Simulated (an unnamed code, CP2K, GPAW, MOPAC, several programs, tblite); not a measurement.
**What each method gives for CsGeBr3 (Pm-3m)**

CsGeBr3 (Pm-3m) from a database of computed structures, relaxed with r2SCAN in the unnamed code, was computed with several methods. The symmetry is Pm-3m (No. 221, cubic); conventional cell a = 5.557 Å, 34.32 Å³ an atom. Cs is surrounded by 12 Br at 3.93 Å; Ge is surrounded by 6 Br at 2.78 Å; Br is surrounded by 2 Ge at 2.78 Å and 4 Cs at 3.93 Å. No spin polarisation and no zero-point or thermal motion.

```cif
data_structure
_symmetry_space_group_name_H-M 'Pm-3m'
_symmetry_Int_Tables_number 221
_cell_length_a 5.5569
_cell_length_b 5.5569
_cell_length_c 5.5569
_cell_angle_alpha 90.000
_cell_angle_beta 90.000
_cell_angle_gamma 90.000
_cell_volume 171.59
loop_
_atom_site_label
_atom_site_type_symbol
_atom_site_symmetry_multiplicity
_atom_site_Wyckoff_symbol
_atom_site_fract_x
_atom_site_fract_y
_atom_site_fract_z
_atom_site_occupancy
Cs1 Cs 1 a 0.00000 0.00000 0.00000 1
Ge1 Ge 1 b 0.50000 0.50000 0.50000 1
Br1 Br 3 c 0.50000 0.50000 0.00000 1
```

Gaps and times are for a single point on this cell; volume and bulk modulus come from each method's own relaxation or energy curve at fixed shape. Times are rough, from shared hosts (Arm Neoverse V2), and each method has its own mesh and cell size. GFN1-xTB (tblite): levels, charges or heat of formation failed a check of plausibility, so no values are given. PM6 (MOPAC), PM7 (MOPAC), GFN1-xTB (tblite), GFN2-xTB (tblite) treat a cluster of cells at its zone centre, which samples few k points: where these miss a band edge, the gap comes out too large for that reason alone. Gaps from k meshes are read at a limited set of points (mesh, symmetry points, PBE's band edges), so each method's own least gap may be somewhat smaller. xTB and the PM methods were fitted mostly to molecules, and can miss a solid's gap by electronvolts. Minimal bases can be far off for gaps. GLLB-SC's gap includes the derivative discontinuity. d marks a direct gap, i an indirect one (no mark: not told apart), a dash a value that wasn't computed or didn't pass its checks.

```tsv
method	kind	gap (eV)	own volume (Å³/atom)	bulk modulus (GPa)	atoms computed	processor time
light PBE (260 eV, its own mesh)	light plane-wave	0.57 d	–	–	5	1.1 s
PM7 (MOPAC)	semi-empirical	6.46	–	–	40	–
GFN1-xTB (tblite)	tight binding	–	–	–	40	–
GFN2-xTB (tblite)	tight binding	1.85	–	–	40	–
PM6 (MOPAC)	semi-empirical	4.94	–	–	40	–
PBE/SZV (CP2K)	small basis	0.91 d	–	–	5	–
PBE	semilocal	0.63 d	35.51	23	5	6.3 s
PBE/DZVP (CP2K)	small basis	0.71 d	35.62	22	5	–
r2SCAN	semilocal	0.75 d	34.32	26	5	16 s
GLLB-SC (GPAW)	model potential	1.32	–	–	5	–
```

Against r2SCAN (0.75 eV) the nearest gap at the points sampled is that of PBE/DZVP (CP2K) (-0.04 eV) and the farthest that of PM7 (MOPAC) (+5.71 eV). r2SCAN is only a yardstick of convenience: semilocal gaps usually lie below measured ones, which GLLB-SC and hybrids aim to mend.

Volumes against r2SCAN's: PBE +3.5 %, PBE/DZVP (CP2K) +3.8 %.

The runs are scalar-relativistic, without spin-orbit coupling.
